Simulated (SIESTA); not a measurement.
Runs of SIESTA 5.4.2 on MgSe. Symmetry: F-43m, No. 216, cubic system. Conventional cell: a = 5.938 Å, b = 5.938 Å, c = 5.938 Å, α = 90.00°, β = 90.00°, γ = 90.00°. Around Se (site symmetry -43m) lie 4 Mg at 2.57 Å. Mg (site symmetry -43m) is surrounded by 4 Se at 2.57 Å. The cell comes from a database or a generator and needn't be the stable form of this composition.

| task | level | potentials or basis | gap on the mesh (eV) | pressure (GPa) | V0 of scaled cells (Å³/atom) | B0 (GPa) |
| --- | --- | --- | --- | --- | --- | --- |
| band structure | PBEsol | PseudoDojo 0.4 standard (PBEsol files), DZP (energy shift 0.003 Ry; two zetas on semicore shells) | (c) | (a) | - | - |
| band structure | LDA | PseudoDojo 0.4 standard (LDA files), DZP (energy shift 0.003 Ry; two zetas on semicore shells) | 2.43 | (b) | - | - |
| equation of state | LDA | PseudoDojo 0.4 standard (LDA files), DZP (energy shift 0.003 Ry; two zetas on semicore shells) | - | - | 25.91 | 50 |
| equation of state | PBEsol | PseudoDojo 0.4 standard (PBEsol files), DZP (energy shift 0.003 Ry; two zetas on semicore shells) | - | - | 26.74 | 46 |

Alike in all rows: no spin polarisation; cell as given; k mesh 8 × 8 × 8; smearing fermi-dirac 0.05 eV; grid cutoff 800 Ry; energy shift 0.003 Ry.

Task: Fill in the values left out.

Result: (a) 1.1; (b) -0.5; (c) 2.53.

Caveats: the basis of atomic orbitals isn't converged, which shifts pressures, moduli and gaps.

A k mesh can miss the band edges, and the runs leave out spin-orbit coupling on Se.

Runs at the PBE level aren't shown here.

Wall-clock times with 2 atoms in the input: LDA band structure, 20 s; PBEsol band structure, 22 s; LDA equation of state, 2.5 min; PBEsol equation of state, 2.7 min. They ran on one thread of Arm Neoverse V1 or Intel Xeon Platinum 8488C (Sapphire Rapids). This isn't a like-for-like benchmark. The hosts were shared, so the times are rough.
